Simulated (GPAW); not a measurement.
# SiC (Moissanite 3C) (F-43m) in GPAW: notebook

The runs below take SiC (Moissanite 3C) through single point, with LDA.

All numbers are computed with GPAW 26.7.0; they aren't measurements. Logs are shortened: lines on timing, memory, paths and dates and some standing lists are left out, and cuts for length are marked. The log counts tension as positive stress, the text compression.

**Experimental background.**

“Insight into the structural, elastic and electronic properties of a new orthorhombic 6O-SiC polytype”, 2020, pmc:7200658 quotes, for a bulk crystal of SiC: band gap 2.4 eV (indirect).

The results are compared with them further down.

## 1. The crystal as given

Symmetry: F-43m, No. 216, cubic system. The conventional cell has a = 4.358 Å, b = 4.358 Å, c = 4.358 Å, α = 90.00°, β = 90.00°, γ = 90.00°. Si (site symmetry -43m) has 4 C at 1.89 Å as nearest neighbours. C (site symmetry -43m) is surrounded by 4 Si at 1.89 Å.

## 2. Single point, LDA

The input, run.py:

```python
from ase.dft.bandgap import bandgap
from ase.io import read, write
from ase.units import GPa
from gpaw import GPAW, PW

atoms = read('SiC.xyz')

calc = GPAW(mode=PW(650),
            xc='LDA',
            kpts={'size': (8, 8, 8), 'gamma': True},
            occupations={'name': 'fermi-dirac', 'width': 0.05},
            nbands=11,
            convergence={'density': 1e-05, 'energy': 1e-05},
            maxiter=80,
            txt='gpaw.txt')
atoms.calc = calc
energy = atoms.get_potential_energy()
forces = atoms.get_forces()
stress = atoms.get_stress()
calc.write('gs.gpw')
write('result.traj', atoms)
print(f'Energy: {energy:.6f} eV')
print('Forces (eV/A):')
print(forces.round(4))
print('Stress (GPa):', (stress / GPa).round(3))
print('Fermi level:', round(calc.get_fermi_level(), 4), 'eV')
print(f'Gap: {bandgap(calc)[0]:.4f} eV, direct: {bandgap(calc, direct=True)[0]:.4f} eV')
```

The input, SiC.xyz:

```xyz
2
Lattice="0.0000000000 2.1790000000 2.1790000000 2.1790000000 0.0000000000 2.1790000000 2.1790000000 2.1790000000 0.0000000000" Properties=species:S:1:pos:R:3 pbc="T T T"
Si     0.0000000000      0.0000000000      0.0000000000
C      3.2685000000      3.2685000000      3.2685000000
```

Potentials or basis: the program's PAW data sets (release 1.2.1) made for this functional, pw.

Command:

```
OMP_NUM_THREADS=1 python run.py
```

gpaw.txt:

```text
__  _  _
 | _ |_)|_||  |
 |__||  | ||/\| - 26.7.0

Input parameters:
  mode=PW(ecut=650.0),
  convergence={'density': 1e-05, 'energy': 1e-05},
  kpts=MonkhorstPack(size=(8, 8, 8), gamma=True),
  maxiter=80,
  nbands=11,
  occupations=Occupations(name='fermi-dirac', width=0.05),
  xc=XC(name='LDA')

Diagonalizing LCAO Hamiltonian
Converting LCAO to pw mode

                 C

       Si

Atoms  # Å, Bohr magnetons
|   | symbol |        x |        y |        z |    initial magnetic moments |
|---|--------|----------|----------|----------|-----------------------------|
| 0 |     Si | 0.000000 | 0.000000 | 0.000000 | ( 0.0000,  0.0000,  0.0000) |
| 1 |      C | 3.268500 | 3.268500 | 3.268500 | ( 0.0000,  0.0000,  0.0000) |

Unit cell  # Å
| periodic |        x |        y |        z |  lengths |    angles |
|----------|----------|----------|----------|----------|-----------|
|      yes | 0.000000 | 2.179000 | 2.179000 | 3.081571 | 60.000000 |
|      yes | 2.179000 | 0.000000 | 2.179000 | 3.081571 | 60.000000 |
|      yes | 2.179000 | 2.179000 | 0.000000 | 3.081571 | 60.000000 |

Number of symmetries: 24
Symmetry operations  # r_c * U_cc + t_c -> r_c
|    | kind |            matrix            |
|----|------|------------------------------|
|  0 |  E   |  1, 0, 0,  0, 1, 0,  0, 0, 1 |
|  1 |  σ   |  1, 0, 0,  0, 0, 1,  0, 1, 0 |
|  2 |  σ   |  1, 0,-1,  0, 1,-1,  0, 0,-1 |
|  3 |  C3  |  1, 0,-1,  0, 0,-1,  0, 1,-1 |
|  4 |  C3  |  1,-1, 0,  0,-1, 1,  0,-1, 0 |
|  5 |  σ   |  1,-1, 0,  0,-1, 0,  0,-1, 1 |
|  6 |  σ   |  0, 1, 0,  1, 0, 0,  0, 0, 1 |
|  7 |  C3  |  0, 1, 0,  0, 0, 1,  1, 0, 0 |
|  8 |  C2  |  0, 1,-1,  1, 0,-1,  0, 0,-1 |
|  9 |  S4  |  0, 1,-1,  0, 0,-1,  1, 0,-1 |
| 10 |  C3  |  0, 0, 1,  1, 0, 0,  0, 1, 0 |
| 11 |  σ   |  0, 0, 1,  0, 1, 0,  1, 0, 0 |
| 12 |  S4  |  0, 0,-1,  1, 0,-1,  0, 1,-1 |
| 13 |  C3  |  0, 0,-1,  0, 1,-1,  1, 0,-1 |
| 14 |  S4  |  0,-1, 1,  1,-1, 0,  0,-1, 0 |
| 15 |  C2  |  0,-1, 1,  0,-1, 0,  1,-1, 0 |
| 16 |  C3  |  0,-1, 0,  1,-1, 0,  0,-1, 1 |
| 17 |  S4  |  0,-1, 0,  0,-1, 1,  1,-1, 0 |
| 18 |  S4  | -1, 1, 0, -1, 0, 1, -1, 0, 0 |
| 19 |  C3  | -1, 1, 0, -1, 0, 0, -1, 0, 1 |
| 20 |  C3  | -1, 0, 1, -1, 1, 0, -1, 0, 0 |
| 21 |  S4  | -1, 0, 1, -1, 0, 0, -1, 1, 0 |
| 22 |  σ   | -1, 0, 0, -1, 1, 0, -1, 0, 1 |
| 23 |  C2  | -1, 0, 0, -1, 0, 1, -1, 1, 0 |

BZ-sampling:
  Number of BZ points: 512
  Number of IBZ points: 29

  Monkhorst-Pack size: [8, 8, 8]
  Monkhorst-Pack shift: [0.0625, 0.0625, 0.0625]

K-points  # in reciprocal-cell coordinates
|     |                                coordinates |     weight |
|-----|--------------------------------------------|------------|
|   0 | (  0.00000000,   0.00000000,   0.00000000) | 0.00195312 |
|   1 | (  0.12500000,   0.12500000,   0.00000000) | 0.01171875 |
|   2 | (  0.12500000,   0.12500000,   0.12500000) | 0.01562500 |
|   3 | (  0.25000000,   0.12500000,   0.12500000) | 0.02343750 |
|   4 | (  0.25000000,   0.25000000,   0.00000000) | 0.01171875 |
|   5 | (  0.25000000,   0.25000000,   0.12500000) | 0.04687500 |
|   6 | (  0.25000000,   0.25000000,   0.25000000) | 0.01562500 |
|   7 | (  0.37500000,   0.25000000,  -0.37500000) | 0.04687500 |
|   8 | (  0.37500000,   0.25000000,   0.12500000) | 0.04687500 |
|   9 | (  0.37500000,   0.25000000,   0.25000000) | 0.04687500 |
| ... |                                            |            |
|  28 | (  0.50000000,   0.50000000,   0.50000000) | 0.00781250 |

Plane wave coefficients: 791
Cutoff: 650.0 eV

Spin-components: 1 (collinear spins)
Bands:           11
Projectors:      10
Spin-degeneracy: 2
Datatype:        complex128

Density:
  Valence electrons: 8.0
  Components: 1
  Grid points: [20 20 20]
  Charge: 0.0  # |e|

Potential:
  Grid points: [20 20 20]

species:
  Si:
    name:    Silicon
    Z:       14.0
    valence: 4
    core:    10
    charge:  0.0  # [|e|]
    compensation charges:
      type: gauss
      rc: 0.33  # [Å]
      lmax: 2
    cutoffs:
      filter: 1.86  # [Å]
      core: 2.06  # [Å]
    projectors
    | kind |    occ | energy [eV] | rcut [Å] |
    |------|--------|-------------|----------|
    |   3s |  2.000 |     -10.878 |    1.058 |
    |   3p |  2.000 |      -4.162 |    1.058 |
    |    s |        |      16.334 |    1.058 |
    |    p |        |      23.049 |    1.058 |
    |    d |        |       0.000 |    1.058 |

    Using partial waves for Si as LCAO basis

  C:
    name:    Carbon
    Z:       6.0
    valence: 4
    core:    2
    charge:  0.0  # [|e|]
    compensation charges:
      type: gauss
      rc: 0.20  # [Å]
      lmax: 2
    cutoffs:
      filter: 1.14  # [Å]
      core: 1.14  # [Å]
    projectors
    | kind |    occ | energy [eV] | rcut [Å] |
    |------|--------|-------------|----------|
    |   2s |  2.000 |     -13.639 |    0.635 |
    |   2p |  2.000 |      -5.414 |    0.635 |
    |    s |        |      13.573 |    0.635 |
    |    p |        |      21.797 |    0.635 |
    |    d |        |       0.000 |    0.635 |

    Using partial waves for C as LCAO basis

Reference energy: -8877.515721  # eV

eigensolver:
  PPCG
  Converge bands: occupied
  niter=2

density mixing:
  MSR1-Mixer
  Pratt-step length: 0.05
  Maximum mixing coefficient: 0.75
  Old densities: 10
  SVD Regularization: 0.005
  Good broyden scale: 1.0
  Trust region scale: 1.0
  Backstep threshold: 4.0
  History deletion threshold: 6.0
  Fourier metric: weight=20.0, sigma=0.015

occupation numbers:
  Fermi-Dirac:
    width: 0.0500  # eV

poisson solver:
  ecut: 5200.0  # eV

xc functional:
  name: None

convergence criteria:
- Maximum integral of absolute [dens]ity change: 1e-05 electrons / valence electron
- Maximum [total energy] change in last 3 cyles: 1e-05 eV / valence electron
- Maximum integral of absolute [eigenst]ate change: 4e-08 eV^2 / valence electron
maximum number of iterations: 80

SCF iterations
|iter     | |      energy | eigst |  dens |
|---------|-|-------------|-------|-------|
|iter:   1| |  -18.363808 | -0.14 |       |
|iter:   2| |  -17.961592 | -2.40 | -0.56 |
|iter:   3| |  -16.597002 | -0.96 | -0.60 |
|iter:   4| |  -16.590233 | -2.98 | -1.33 |
|iter:   5| |  -16.590851 | -3.65 | -1.71 |
|iter:   6| |  -16.590906 | -5.53 | -2.63 |
|iter:   7| |  -16.590909c| -6.95 | -3.40 |
|iter:   8| |  -16.590909c| -8.00c| -4.19 |
|iter:   9| |  -16.590909c| -9.09c| -5.52c|

Converged in 9 steps
Energy contributions relative to reference atoms: (reference = -8877.515721)

Energy contributions:
  Kinetic:          16.454128
  Coulomb:         -13.860770
  Zero:             -0.015725
  External:          0.000000
  Xc:              -19.168542
  Entropy:          -0.000000
  Spinorbit:         0.000000
  ----------------------------
  Free energy:     -16.590909
  Extrapolated:    -16.590909

dipole moment: (-8.059832, -8.059832, -8.059832)  # |e|*Ang

Fermi level: 8.677
Eigenvalues  # (at kpt = [0.000, 0.000, 0.000])
| band index |      eig [eV] | occ [0-2] |
|------------|---------------|-----------|
|          0 |        -7.313 |     2.000 |
|          1 |         8.015 |     2.000 |
|          2 |         8.015 |     2.000 |
|          3 |         8.015 |     2.000 |
|          4 |        14.351 |     0.000 |
|          5 |        15.218 |     0.000 |
|          6 |        15.218 |     0.000 |
|          7 |        15.218 |     0.000 |
|          8 |        22.501 |     0.000 |
|          9 |        22.501 |     0.000 |
|         10 |        24.184 |     0.000 |

Gap: 1.312 eV
Transition (v -> c):
  (s=0, k=0, n=3, [0.00, 0.00, 0.00]) -> (s=0, k=24, n=4, [0.50, 0.50, 0.00])
Direct/indirect transitions are different
Direct gap: 4.507 eV
Transition at: (s=0, k=24, n=3, [0.50, 0.50, 0.00])

Forces  # eV/Ang
|        x |        y |        z |
|----------|----------|----------|
| -0.00000 | -0.00000 |  0.00000 |  # Si   0
| -0.00000 |  0.00000 | -0.00000 |  # C    1

Stress tensor  # eV/Ang^3
|        x |         y |         z |
|----------|-----------|-----------|
| 0.019664 |  0.000000 |  0.000000 |
| 0.000000 |  0.019664 | -0.000000 |
| 0.000000 | -0.000000 |  0.019664 |

# Writing to gs.gpw (mode='')
```

It took 6.4 s on 1 thread of Arm Neoverse V1, shared host; peak memory 0.13 GiB.

Results:

| Item | Value |
| --- | --- |
| Free energy | -16.5909 eV |
| Pressure | -3.2 GPa |
| Band gap on the k mesh | 1.31 eV, indirect (least direct gap 4.51 eV) |

Caveat: the cutoff is short for stress and forces, so pressures can be off by a GPa or more.

## 3. Single point, LDA

run.py, as its differences from that of step 2:

```diff
@@ -1 +1,3 @@
+import spglib
+from ase import Atoms
 from ase.dft.bandgap import bandgap
@@ -5,3 +7,6 @@
 
-atoms = read('SiC.xyz')
+atoms = read('SiC.cif')
+cell, positions, numbers = spglib.find_primitive(
+    (atoms.cell[:], atoms.get_scaled_positions(), atoms.numbers), symprec=1e-4)
+atoms = Atoms(numbers, cell=cell, scaled_positions=positions, pbc=True)
 
@@ -12,4 +17,3 @@
             nbands=11,
-            convergence={'density': 1e-05, 'energy': 1e-05},
-            maxiter=80,
+            maxiter=120,
             txt='gpaw.txt')
```

The input, SiC.cif:

```cif
data_SiC
_cell_length_a 4.35800000
_cell_length_b 4.35800000
_cell_length_c 4.35800000
_cell_angle_alpha 90.00000000
_cell_angle_beta 90.00000000
_cell_angle_gamma 90.00000000
_space_group_name_H-M_alt 'F-43m'
_space_group_name_Hall 'F -4 2 3'
_space_group_IT_number 216
loop_
_space_group_symop_operation_xyz
'x,y,z'
'y,-x,-z'
'-x,-y,z'
'-y,x,-z'
'x,-y,-z'
'y,x,z'
'-x,y,-z'
'-y,-x,z'
'z,x,y'
'-z,y,-x'
'z,-x,-y'
'-z,-y,x'
'-z,x,-y'
'z,y,x'
'-z,-x,y'
'z,-y,-x'
'y,z,x'
'-x,-z,y'
'-y,z,-x'
'x,-z,-y'
'-y,-z,x'
'x,z,y'
'y,-z,-x'
'-x,z,-y'
'x,y+1/2,z+1/2'
'y,-x+1/2,-z+1/2'
'-x,-y+1/2,z+1/2'
'-y,x+1/2,-z+1/2'
'x,-y+1/2,-z+1/2'
'y,x+1/2,z+1/2'
'-x,y+1/2,-z+1/2'
'-y,-x+1/2,z+1/2'
'z,x+1/2,y+1/2'
'-z,y+1/2,-x+1/2'
'z,-x+1/2,-y+1/2'
'-z,-y+1/2,x+1/2'
'-z,x+1/2,-y+1/2'
'z,y+1/2,x+1/2'
'-z,-x+1/2,y+1/2'
'z,-y+1/2,-x+1/2'
'y,z+1/2,x+1/2'
'-x,-z+1/2,y+1/2'
'-y,z+1/2,-x+1/2'
'x,-z+1/2,-y+1/2'
'-y,-z+1/2,x+1/2'
'x,z+1/2,y+1/2'
'y,-z+1/2,-x+1/2'
'-x,z+1/2,-y+1/2'
'x+1/2,y,z+1/2'
'y+1/2,-x,-z+1/2'
'-x+1/2,-y,z+1/2'
'-y+1/2,x,-z+1/2'
'x+1/2,-y,-z+1/2'
'y+1/2,x,z+1/2'
'-x+1/2,y,-z+1/2'
'-y+1/2,-x,z+1/2'
'z+1/2,x,y+1/2'
'-z+1/2,y,-x+1/2'
'z+1/2,-x,-y+1/2'
'-z+1/2,-y,x+1/2'
'-z+1/2,x,-y+1/2'
'z+1/2,y,x+1/2'
'-z+1/2,-x,y+1/2'
'z+1/2,-y,-x+1/2'
'y+1/2,z,x+1/2'
'-x+1/2,-z,y+1/2'
'-y+1/2,z,-x+1/2'
'x+1/2,-z,-y+1/2'
'-y+1/2,-z,x+1/2'
'x+1/2,z,y+1/2'
'y+1/2,-z,-x+1/2'
'-x+1/2,z,-y+1/2'
'x+1/2,y+1/2,z'
'y+1/2,-x+1/2,-z'
'-x+1/2,-y+1/2,z'
'-y+1/2,x+1/2,-z'
'x+1/2,-y+1/2,-z'
'y+1/2,x+1/2,z'
'-x+1/2,y+1/2,-z'
'-y+1/2,-x+1/2,z'
'z+1/2,x+1/2,y'
'-z+1/2,y+1/2,-x'
'z+1/2,-x+1/2,-y'
'-z+1/2,-y+1/2,x'
'-z+1/2,x+1/2,-y'
'z+1/2,y+1/2,x'
'-z+1/2,-x+1/2,y'
'z+1/2,-y+1/2,-x'
'y+1/2,z+1/2,x'
'-x+1/2,-z+1/2,y'
'-y+1/2,z+1/2,-x'
'x+1/2,-z+1/2,-y'
'-y+1/2,-z+1/2,x'
'x+1/2,z+1/2,y'
'y+1/2,-z+1/2,-x'
'-x+1/2,z+1/2,-y'
loop_
_atom_site_label
_atom_site_type_symbol
_atom_site_symmetry_multiplicity
_atom_site_Wyckoff_symbol
_atom_site_fract_x
_atom_site_fract_y
_atom_site_fract_z
_atom_site_occupancy
Si1 Si 4 a 0.0000000000 0.0000000000 0.0000000000 1
C1 C 4 c 0.2500000000 0.2500000000 0.2500000000 1
```

Potentials or basis: the program's PAW data sets (release 1.2.1) made for this functional, pw.

Command:

```
OMP_NUM_THREADS=1 python run.py
```

Run time: 4.4 s. Hardware: 1 thread of Arm Neoverse V2, shared host; peak memory 0.13 GiB.

The run converged. Its results:

```
Free energy            : -16.5909 eV
Pressure               : -3.2 GPa
Band gap on the k mesh : 1.31 eV, indirect (least direct gap 4.51 eV)
```

Levels at points of the mesh, in eV from the valence-band top:
| k point | band 1 | band 2 | band 3 | band 4 | band 5 | band 6 | band 7 |
| --- | --- | --- | --- | --- | --- | --- | --- |
| (0.00, 0.00, 0.00) | -15.33 | 0.00 | 0.00 | 0.00 | 6.34 | 7.20 | 7.20 |
| (0.50, 0.50, 0.00) | -10.23 | -7.82 | -3.20 | -3.20 | 1.31 | 4.19 | 13.85 |
| (0.50, 0.50, 0.50) | -11.71 | -8.56 | -1.05 | -1.05 | 5.39 | 7.14 | 7.14 |

Caveat: the cutoff is short for stress and forces, so pressures can be off by a GPa or more.

## 4. Against experiment

Step 2. Measured gap of SiC: 2.4 eV (indirect; quoted in “Insight into the structural, elastic and electronic properties of a new orthorhombic 6O-SiC polytype”, 2020, pmc:7200658). This calculation gives 1.31 eV (-1.09 eV). The value is that of LDA on a finite k mesh, which can miss the band edges, without temperature or zero-point motion. Semilocal functionals fall short of measured gaps as a rule.

Step 3. Measured gap of SiC: 2.4 eV (indirect; quoted in “Insight into the structural, elastic and electronic properties of a new orthorhombic 6O-SiC polytype”, 2020, pmc:7200658). This calculation gives 1.31 eV (-1.09 eV). The value is that of LDA on a finite k mesh, which can miss the band edges, without temperature or zero-point motion. Semilocal functionals fall short of measured gaps as a rule.
